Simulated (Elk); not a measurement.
**Band structure of Ce**

```yaml
crystal:
  lattice:
    - [1.54700, -3.00350, 0.00000]
    - [1.54700, 3.00350, 0.00000]
    - [0.00000, 0.00000, 5.24600]
  atoms:
    - { symbol: Ce, position: [0.89500, 0.10500, 0.75000] }
    - { symbol: Ce, position: [0.10500, 0.89500, 0.25000] }
```

Atom numbers follow the list: Ce1, Ce2.

The cell comes from COD entry 1533274, which wasn't checked; take it as a given geometry.

Semilocal functionals without a Hubbard term describe localised f shells poorly; where the shell is localised, the real material differs.

No spin–orbit coupling, which matters for the heavy atoms here.

These are results of Elk 11.2.3 with local patches, DFT, PBE, all-electron APW+lo, Dirac cores, scalar-relativistic bands, not measurements.

Numerical set-up: a Γ-centred 10×10×6 k mesh, Fermi–Dirac smearing of 0.0544 eV, R·Kmax = 8 on the mean sphere radius, lmax = 10, spin-polarised from start moments Ce1 up, Ce2 up (the moments died away, and the run ended non-magnetic); no run of a second program bears this one out, and levels, gaps and moments can depend on Elk's basis and start.

Points in fractions of the reciprocal vectors of this cell: Γ (0, 0, 0), Y (-0.5, 0.5, 0), C0 (-0.316, 0.684, 0), Σ0 (0.316, 0.316, 0), Z (0, 0, 0.5), A0 (0.316, 0.316, 0.5), E0 (-0.316, 0.684, 0.5), T (-0.5, 0.5, 0.5). The path runs Γ–Y–C0–Σ0–Γ–Z–A0–E0–T. Energies are in eV from the Fermi level; (×n) counts levels within 4 meV of each other, which need not be degenerate by symmetry.

(1) Is there a gap?

(2) List the levels between -14 and 2 eV at the symmetry points.

Results:

(1) none: bands cross the Fermi level, a metal.

(2) 
Γ: -2.47, -1.96, -0.15, 0.05 (×2), 0.17, 0.36, 0.74, 0.79, 0.80, 0.91, 1.02, 1.10, 1.21, 1.23, 1.41 (×2), 1.58
Y: -2.25, -0.40, -0.10, -0.10, 0.21, 0.71, 0.78, 0.86 (×2), 0.90, 0.92, 0.94, 0.95, 0.98, 1.27, 1.32, 1.49
C0: -2.58, -0.40, -0.13, 0.28, 0.29, 0.49, 0.59, 0.73, 0.79, 0.96, 1.02, 1.08, 1.15, 1.19, 1.29, 1.33, 1.43
Σ0: -2.58, -0.40, -0.13, 0.28, 0.29, 0.49, 0.59, 0.73, 0.79, 0.96, 1.02, 1.08, 1.15, 1.19, 1.29, 1.33, 1.43
Z: -1.68 (×2), -0.11 (×2), 0.19 (×2), 0.69 (×2), 0.74 (×2), 1.07 (×2), 1.30 (×2), 1.44 (×2), 1.66 (×2)
A0: -1.20 (×2), -0.74 (×2), 0.41 (×2), 0.50 (×2), 0.86 (×2), 1.06 (×2), 1.19 (×2), 1.24 (×2), 1.50 (×2)
E0: -1.20 (×2), -0.74 (×2), 0.41 (×2), 0.50 (×2), 0.86 (×2), 1.06 (×2), 1.19 (×2), 1.24 (×2), 1.50 (×2)
T: -2.30 (×2), -1.19 (×2), 0.68 (×2), 0.79 (×2), 0.91 (×2), 0.94 (×2), 1.00 (×2), 1.10 (×2), 1.17 (×2)

The Elk run behind this (2 atoms in its input) took 15 min of wall time on one thread of Arm Neoverse V1. Launch command: `OMP_NUM_THREADS=1 elk`. The host was shared, so the time is rough.
